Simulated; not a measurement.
# In2Bi (P1): convergence with ecutrho ratio

Aim: find how far ecutrho ratio must go before the results for In2Bi settle, at LDA. This setting moves, with any that are tied to it; all else stays.

Everything below comes from runs of the program. Logs are shortened: lines on timing, memory, paths and dates and some standing lists are left out, and cuts for length are marked.

## (1) The cell of the first run

The typed cell holds 3 atoms: a = 5.612 Å, b = 5.612 Å, c = 3.308 Å, α = 90.00°, β = 90.00°, γ = 120.00°.

The cell comes from a database or a generator and needn't be the stable form of this composition.

The cell isn't the ideal one: atoms moved at random, drawn with an rms of 0.05 Å.

## (2) With ecutrho ratio 4

File input.yaml:

```yaml
crystal:
  lattice:
    - [5.6123015212, 0.0, 0.0]
    - [-2.8061507606, 4.8603956911, 0.0]
    - [0.0, 0.0, 3.308405]
  atoms:
    - { symbol: Bi, position: [-0.004426, 0.005242, -0.006725] }
    - { symbol: In, position: [0.336621, 0.67631, 0.496203] }
    - { symbol: In, position: [0.66389, 0.336113, 0.502749] }
hamiltonian:
  xc: lda
  pseudopotentials: { kind: paw }
kpoints:
  mp_grid: { grid: [4, 4, 6] }
scf:
  occupations: { method: methfessel_paxton, width: 0.1 }
output:
  forces: true
  stress: true
  eigenvalues: true
basis:
  ecutrho_ratio: 4
```

Potentials or basis: built-in PAW.

Command:

```console
dft run input.yaml --threads 2 --pin off --max-ram 5632MiB --backend cpu --events-out ev --progress --plain --runs-dir out
```

Log:

```text
Warning: RAYON_NUM_THREADS=2 ignored (pool sized by the plan → 2); use --threads N
Engine: dft, aarch64-unknown-linux-gnu
Pseudopotentials: kind: paw
Pseudopotential: Bi, paw, valence charge 15, recommended cutoff 420 eV (normal), Bi.paw
Pseudopotential: In, paw, valence charge 13, recommended cutoff 420 eV (normal), In.paw
Functional definition: SPW92
  exchange = slater_x
  correlation = pw_c
Crystal: 3 atoms, lattice volume = 90.247 Å³
Basis set: ecut = 420 eV, 1787 PW (Γ)
Bands: 25, of which v1, the nominal top of the filled ones, is band 21 counted from 1 (20 counted from 0)
Symmetry: 1 space group operations
Space group: P1 (ITA 1), of the structure as read, at distance tolerance 4.5e-5 Å
k-points: 52 of 96 (time reversal used)
Non-local potential: Bi, projectors of the file, l = 0: 2, l = 1: 2, l = 2: 2, l = 3: 2
Non-local potential: In, projectors of the file, l = 0: 2, l = 1: 2, l = 2: 2, l = 3: 2
PAW form: soft (Blöchl's): semilocal exchange-correlation on the pseudo side does not see the compensation charge
PAW frozen core: Bi, regenerated for the run's functional, and the local potential with it (the file was generated under x = pbe(κ = 0.804, μ = 0.2195149727645171), c = pbe(β = 0.06672455060314922))
PAW frozen core: In, regenerated for the run's functional, and the local potential with it (the file was generated under x = pbe(κ = 0.804, μ = 0.2195149727645171), c = pbe(β = 0.06672455060314922))
PAW one-centre angular grid: Bi, 590 points (default); XC on 64 Gauss nodes
PAW one-centre angular grid: In, 590 points (default); XC on 64 Gauss nodes
Initial density: superposition of atomic densities (neutral atoms: chi_scale 0, normalization atom), corrected by the library's trained network
Initial wavefunctions: pseudopotential atomic-orbital guess
Functional: x = slater, c = lda
SCF iter   1: F=—  HF=-22999.904563 eV  |F-HF|=—  |Δ(HF+E_count)|=         —  Δρ=7.84e-3  dr2=4.83e-2  ethr=1.77e-3  ⟨swp⟩=6.2  Hψ=6015  notcnv=0
preconditioner: auto → Resta (q_TF=auto, 2.392 Å⁻¹)  ε∞=3.4  [insulator: Δε(μ)=0.124 eV  Ē_g=16.304 eV  σ=0.100 eV  W_gap=0.77  n_scr=26 (ndim 8)  ℏωp=25.0 eV  f_vac=0.000  D(μ)=0.79/eV (n_scr^D=0)  ε∞_Penn≈3.4]
SCF iter   2: F=—  HF=-22999.893175 eV  |F-HF|=—  |Δ(HF+E_count)|=   1.14e-2  S|Δr|=    0.00e0  Δρ=3.31e-3  dr2=7.07e-3  ethr=1.18e-4  ⟨swp⟩=1.4  Hψ=2036  notcnv=0
SCF iter   3: F=—  HF=-22999.891585 eV  |F-HF|=—  |Δ(HF+E_count)|=   1.59e-3  S|Δr|=    0.00e0  Δρ=8.33e-4  dr2=6.61e-4  ethr=1.72e-5  ⟨swp⟩=2.4  Hψ=2206  notcnv=0
SCF iter   4: F=—  HF=-22999.891465 eV  |F-HF|=—  |Δ(HF+E_count)|=   1.20e-4  S|Δr|=    0.00e0  Δρ=1.59e-4  dr2=2.54e-5  ethr=1.61e-6  ⟨swp⟩=2.0  Hψ=1524  notcnv=0
SCF iter   5: F=—  HF=-22999.891469 eV  |F-HF|=—  |Δ(HF+E_count)|=   4.51e-6  S|Δr|=    0.00e0  Δρ=4.11e-5  dr2=1.47e-6  ethr=6.19e-8  ⟨swp⟩=1.9  Hψ=1571  notcnv=0
SCF iter   6: F=-22999.891469 eV  HF=-22999.891469 eV  |F-HF|=2.17e-9  |Δ(HF+E_count)|=   4.05e-8  S|Δr|=    0.00e0  Δρ=6.05e-6  dr2=2.48e-8  ethr=2.44e-10  ⟨swp⟩=6.4  Hψ=7045  notcnv=0
SCF 1 converged in 6 iterations: F = -22999.891469 eV  dr2 = 2.48e-8
SCF converged after 6 iterations
Stability not checked: this state was not tested for a lower state beside it, because cold or Methfessel-Paxton smearing, or corrected tetrahedra, fill the levels in a way that the test cannot read (fill_not_monotonic; see scf.lower_state_search)
Free energy (F): -22999.891469 eV
Harris-Foulkes:  -22999.891469 eV  (|F-HF|=2.17e-9)
Internal energy: -22999.892425 eV  (E = F + TS)
E sigma→0 (E₀):  -22999.891708 eV
Entropy (-TS):   0.000955 eV (0.318 meV/atom)
Fermi energy:    9.366178 eV
Step filling:    the computed levels leave a gap of 0.0115 eV = 0.1 smearing widths at the electron count; against every level under it full and every level over it empty, smearing changes F+E_penalty+E_count by +0.493 meV and its σ→0 estimate by +0.254 meV
--- Per-component energies (eV) ---
  E_band       = -181.438183
  E_kinetic    = 784.484903
  E_local      = -3726.032489  (includes V_loc(G=0)·N_el)
  E_nonlocal   = 1301.309428
  E_hartree    = 1344.755445
  E_xc         = -578.276670
  E_vxc        = -347.180025  (∫ρ·V_xc dr)
  E_paw        = -18376.072772  (= ΣΔE_a)
  E_vpaw       = -883.532960  (= ΣTr[D̂ρ^β])
  E_aug_tail   = -0.000480  (compensation charges beyond the density's cutoff)
  E_ewald      = -3750.623978
  E_core_change = 0.564188  (= ΣΔE_core)
  E_smearing   = 0.000955  (= −TS)
  E_closure    = -0.000000  (closes the sum)
  Σ components = -22999.891469   (vs F -22999.891469, Δ=0.00e0)
--- Forces (eV/Å), atoms counted from 1 ---
  atom   1  Bi    -0.03780121    -0.00830392    -0.06903404
  atom   2  In     0.00632599    -0.02739416     0.02785397
  atom   3  In     0.03147560     0.03569883     0.04118139
  max |Σ_I F_I| component: 1.33e-6 eV/Å
--- Stress (GPa, compression-positive) ---
       -4.033559      -0.035202       0.012179
       -0.035202      -3.866888      -0.000952
        0.012179      -0.000952      -2.568269
  P = ⅓ Tr σ = -3.4896 GPa (-34.896 kbar)
--- Band table (eV; the first three rows and the last of 52) ---
  k-point 0: bands = ["-13.4307", "-13.2306", "-13.2297", "-13.2040", "-13.2040", "-5.3155", "-5.1672", "-5.1398", "-5.1308", "-5.0414", "-5.0338", "-5.0280", "-5.0206", "-4.9431", "-4.9375", "-2.5433", "2.9159", "6.0815", "6.9185", "6.9905", "8.1807", "8.2788", "12.7264", "16.7708", "17.1486"]
  k-point 1: bands = ["-13.3669", "-13.2517", "-13.2507", "-13.2019", "-13.2018", "-5.2418", "-5.1362", "-5.1273", "-5.0808", "-5.0648", "-5.0564", "-5.0360", "-5.0279", "-4.9713", "-4.9651", "-2.1930", "3.1870", "6.4461", "7.3236", "7.3919", "8.5616", "8.6602", "9.9671", "14.2496", "16.3120"]
  k-point 2: bands = ["-13.2934", "-13.2922", "-13.2385", "-13.1976", "-13.1975", "-5.1419", "-5.1322", "-5.1252", "-5.1154", "-5.0910", "-5.0369", "-5.0291", "-5.0163", "-5.0089", "-4.9044", "-1.2391", "3.6397", "7.2587", "7.5762", "8.4370", "8.4910", "9.5651", "9.6682", "10.5476", "12.7710"]
  k-point 51: bands = ["-13.3143", "-13.3129", "-13.1950", "-13.1945", "-13.1736", "-5.1903", "-5.1872", "-5.1853", "-5.1605", "-5.0831", "-5.0527", "-5.0396", "-4.9336", "-4.8651", "-4.8539", "-0.2838", "4.7757", "5.0612", "6.4279", "7.4703", "8.8562", "9.1816", "9.4048", "12.7812", "13.6708"]
```

Run time: 4.5 s. Hardware: 2 threads of Arm Neoverse V2, shared host; peak memory 0.36 GiB.

What came out:

```
Free energy            : -22999.8915 eV
Pressure               : -3.5 GPa
Largest force          : 0.079 eV/Å
Band gap on the k mesh : none (metal or under the smearing width)
```

## (3) With ecutrho ratio 5

input.yaml, as its differences from that of step 2:

```diff
@@ -21,2 +21,2 @@
 basis:
-  ecutrho_ratio: 4
+  ecutrho_ratio: 5
```

Potentials or basis: built-in PAW.

Command:

```console
dft run input.yaml --threads 2 --pin off --max-ram 5632MiB --backend cpu --events-out ev --progress --plain --runs-dir out
```

It took 4.6 s on 2 threads of Arm Neoverse V2, shared host; peak memory 0.36 GiB.

Results:

* Free energy: -22999.8915 eV
* Pressure: -3.5 GPa
* Largest force: 0.079 eV/Å
* Band gap on the k mesh: none (metal or under the smearing width)

## (4) With ecutrho ratio 6

input.yaml, as its differences from that of step 3:

```diff
@@ -21,2 +21,2 @@
 basis:
-  ecutrho_ratio: 5
+  ecutrho_ratio: 6
```

Command:

```console
dft run input.yaml --threads 2 --pin off --max-ram 5632MiB --backend cpu --events-out ev --progress --plain --runs-dir out
```

It took 4.6 s on 2 threads of Arm Neoverse V2, shared host; peak memory 0.37 GiB.

Results:

| Property | Result |
| --- | --- |
| Free energy | -22999.8915 eV |
| Pressure | -3.5 GPa |
| Largest force | 0.079 eV/Å |
| Band gap on the k mesh | none (metal or under the smearing width) |

## (5) With ecutrho ratio 8

input.yaml, as its differences from that of step 4:

```diff
@@ -21,2 +21,2 @@
 basis:
-  ecutrho_ratio: 6
+  ecutrho_ratio: 8
```

Command:

```console
dft run input.yaml --threads 2 --pin off --max-ram 5632MiB --backend cpu --events-out ev --progress --plain --runs-dir out
```

Wall time 4.6 s (2 threads of Arm Neoverse V2, shared host); peak memory 0.39 GiB.

Results (log left out):

| Item | Value |
| --- | --- |
| Free energy | -22999.8915 eV |
| Pressure | -3.5 GPa |
| Largest force | 0.079 eV/Å |
| Band gap on the k mesh | none (metal or under the smearing width) |

## (6) With ecutrho ratio 10

input.yaml, as its differences from that of step 5:

```diff
@@ -21,2 +21,2 @@
 basis:
-  ecutrho_ratio: 8
+  ecutrho_ratio: 10
```

Potentials or basis: built-in PAW.

Command:

```console
dft run input.yaml --threads 2 --pin off --max-ram 5632MiB --backend cpu --events-out ev --progress --plain --runs-dir out
```

It took 4.6 s on 2 threads of Arm Neoverse V2, shared host; peak memory 0.41 GiB.

Results (log left out):

```
Free energy            : -22999.8915 eV
Pressure               : -3.5 GPa
Largest force          : 0.079 eV/Å
Band gap on the k mesh : none (metal or under the smearing width)
```

## (7) With ecutrho ratio 12

input.yaml, as its differences from that of step 6:

```diff
@@ -21,2 +21,2 @@
 basis:
-  ecutrho_ratio: 10
+  ecutrho_ratio: 12
```

Command:

```console
dft run input.yaml --threads 2 --pin off --max-ram 5632MiB --backend cpu --events-out ev --progress --plain --runs-dir out
```

Wall time 4.8 s (2 threads of Arm Neoverse V2, shared host); peak memory 0.44 GiB.

The run converged. Its results:

- Free energy: -22999.8915 eV
- Pressure: -3.5 GPa
- Largest force: 0.079 eV/Å
- Band gap on the k mesh: none (metal or under the smearing width)

## (8) Result

```tsv
ecutrho ratio	energy less the tightest run, at zero smearing (meV/atom)	SCF cycles	CPU time (s)	peak memory (GiB)
4	-0.01	6	8.8	0.36
5	0.00	6	9	0.36
6	0.00	6	9.1	0.37
8	0.00	6	9	0.39
10	0.00	6	9.1	0.41
12	0.00	6	9.4	0.44
```

Against the tightest run, the energy stays within 1 meV/atom from 4 on. The tightest run that finished is the yardstick and may itself not be fully converged.

Caveats: spin-orbit coupling is left out, which moves the levels of the heavy elements; the PAW data sets come from PBE, with cores solved anew for the run's functional, which leaves a small shift of forces and pressure.
